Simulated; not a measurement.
From the elastic tensor of NbN at 8 GPa (stress–strain coefficients) to moduli and sound speeds

The calculation used DFT PBE, scalar-relativistic, plane waves, PAW. Cutoff 420 eV, 18×18×8 k-points (Γ-centred), Fermi-Dirac smearing of 0.15 eV. No spin polarisation.

The structure is hexagonal, space group P6_3/mmc (No. 194). Conventional cell: a = 2.961 Å, b = 2.961 Å, c = 5.521 Å, α = 90.00°, β = 90.00°, γ = 120.00°. Nb (site symmetry -6m2) is surrounded by 6 N at 2.20 Å. N (site symmetry -3m) is surrounded by 6 Nb at 2.20 Å.

In a metal, frequencies and elastic constants depend on the k mesh and the smearing, soft modes and shear constants most. Other phases may be more stable at this pressure.

Relaxed-ion constants (GPa, on the Cartesian axes of the calculation):
C11 = 626.9, C12 = 229.1, C13 = 190.9, C22 = 626.9, C23 = 190.9, C33 = 665.5, C44 = 209.0, C55 = 209.0, C66 = 198.9 GPa; the others vanish.

Density 8.470 g/cm³; 4 atoms in 41.92 Å³.

The values that follow are for a polycrystal of randomly turned grains, by Hill's mean where one number stands.

With S = C⁻¹: B_V = (C11+C22+C33+2(C12+C13+C23))/9, G_V = (C11+C22+C33−C12−C13−C23+3(C44+C55+C66))/15, 1/B_R = S11+S22+S33+2(S12+S13+S23), 15/G_R = 4(S11+S22+S33−S12−S13−S23)+3(S44+S55+S66); Hill is their mean. Then v_l = √((B+4G/3)/ρ), v_t = √(G/ρ), v_m = [(2/v_t³+1/v_l³)/3]^(−1/3) and Θ = (ħ/k_B)·v_m·(6π²n/V)^(1/3) for n atoms in the volume V; E = 9BG/(3B+G), ν = (3B−2G)/(2(3B+G)) and A^U = 5G_V/G_R + B_V/B_R − 6.

```
Bulk modulus, Voigt / Reuss / Hill          : 349.0 / 349.0 / 349.0 GPa
Shear modulus, Voigt / Reuss / Hill         : 210.6 / 209.8 / 210.2 GPa
Young's modulus                             : 525 GPa
Poisson ratio                               : 0.249
Pugh ratio B/G                              : 1.66
Universal anisotropy index                  : 0.02
Longitudinal and transverse sound speeds    : 8619 and 4982 m/s
Debye temperature from the mean sound speed : 752 K
```

This form isn't the usual stable structure of the compound at low pressure.

Cost: 1 run of about 5.4 core-minutes, on Intel Xeon Platinum 8488C (Sapphire Rapids) (shared hosts).